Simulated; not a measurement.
A plane-wave DFT run (scalar-relativistic PAW potentials unless the input names others): input and command.

```yaml
crystal:
  lattice:
    - [5.0380821988, 0.0, 6.0965e-05]
    - [0.0, 3.124948826, 0.0]
    - [-0.00329074, 0.0, 5.4103929811]
  atoms:
    - { symbol: Al, position: [0.5002216623, 0.5, 0.1672550749] }
    - { symbol: Al, position: [0.0006683707, 0.5, 0.834901937] }
    - { symbol: Al, position: [0.0010043252, 0.0, 0.3316444638] }
    - { symbol: Ga, position: [0.4994946875, 0.0, 0.6662044644] }
    - { symbol: "N", position: [0.1107069786, 0.0, 0.6663170123] }
    - { symbol: "N", position: [0.1226755896, 0.5, 0.1671322911] }
    - { symbol: "N", position: [0.6254135996, 0.5, 0.8406810065] }
    - { symbol: "N", position: [0.6234137865, 0.0, 0.3258647501] }
basis:
  ecutwfc: 500
kpoints:
  mp_grid: { grid: [6, 8, 4] }
hamiltonian:
  xc: r2scan
  pseudopotentials: { kind: nc }
scf:
  occupations: { method: gaussian, width: 0.02 }
  max_iter: 75
output:
  forces: true
  eigenvalues: true
  stress: true
magnetization:
  spin_polarized: true
  spin_orbit: true
```

```bash
dft run input.yaml --threads 1 --pin off --max-ram 3072MiB --backend cpu --events-out ev --progress --plain --runs-dir out
```

Question: What is wrong with this input?

Answer: The program refuses it, because of spin-orbit coupling on scalar files and without noncollinear: true (magnetization: not typed → {"spin_polarized": true, "spin_orbit": true}; hamiltonian.pseudopotentials: not typed → {"kind": "nc"}). Without those keys it is accepted.

Abridged log:
```
Error: 2 input errors — fix all and re-run
  1. inconsistent input (magnetization.spin_orbit, magnetization.noncollinear): true requires noncollinear: true — spin–orbit coupling acts on 2-spinor wavefunctions; set both flags
  2. inconsistent input (magnetization.spin_orbit, hamiltonian.pseudopotentials.kind): true requires a fully-relativistic hamiltonian.pseudopotentials.kind (nc_fr or paw_fr), or kind: all_electron without datasets and paw, which then solves Dirac's equation on LAPW. paw_fr resolves this project's PAW files (source: dft) by j as it reads them
```